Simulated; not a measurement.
# Ta2C: the cost of one run

Method: DFT PBE, scalar-relativistic, plane waves, PAW.

1 further run of the same task is left out (set aside as unsound or not needed). Runs told in other sessions of the task aren't counted.

## 1. The structure to begin with

The structure is trigonal, space group P-3m1 (No. 164). The conventional cell has a = 3.122 Å, b = 3.122 Å, c = 4.962 Å, α = 90.00°, β = 90.00°, γ = 120.00°. Ta (site symmetry 3m) has 3 C at 2.20 Å in its first shell of neighbours. Around C (site symmetry -3m) lie 6 Ta at 2.20 Å.

Coordinates:

```xyz
3
Lattice="3.1216 0.0000 0.0000 -1.5608 2.7034 0.0000 0.0000 0.0000 4.9616" Properties=species:S:1:pos:R:3 pbc="T T T"
Ta    0.0000    1.8023    1.2547
Ta    1.5608    0.9011    3.7069
C     0.0000    0.0000    0.0000
```

It is the result of an earlier relaxation at this level (volume 13.96 Å³/atom; gap on the mesh: none (metal)).

## 2. The bulk in the cell of the plane

input.yaml

```yaml
crystal:
  lattice:
    - [3.1216111256, 0.0, 0.0]
    - [0.0, 7.3383188794, 0.0]
    - [1.5608055628, -1.9918300457, 1.8278279688]
  atoms:
    - { symbol: Ta, position: [0.4137790661, 0.2528876005, 0.1724418677] }
    - { symbol: Ta, position: [0.5862209339, 0.7471123995, 0.8275581323] }
    - { symbol: C, position: [0.0, 0.0, 0.0] }
basis:
  ecutwfc: 420
kpoints:
  mp_grid: { grid: [11, 5, 19] }
hamiltonian:
  xc: pbe
scf:
  occupations: { method: gaussian, width: 0.1 }
output:
  forces: true
  stress: true
  eigenvalues: true
```

Run with:

```sh
dft run input.yaml --threads 8 --pin off --max-ram 15360MiB --backend cpu --events-out ev --progress --plain --runs-dir out
```

**Question.** How long does this run take on 8 threads of Arm Neoverse V1, shared host, and how much memory does it need?

About 2.9 s, with a peak of 0.64 GiB.
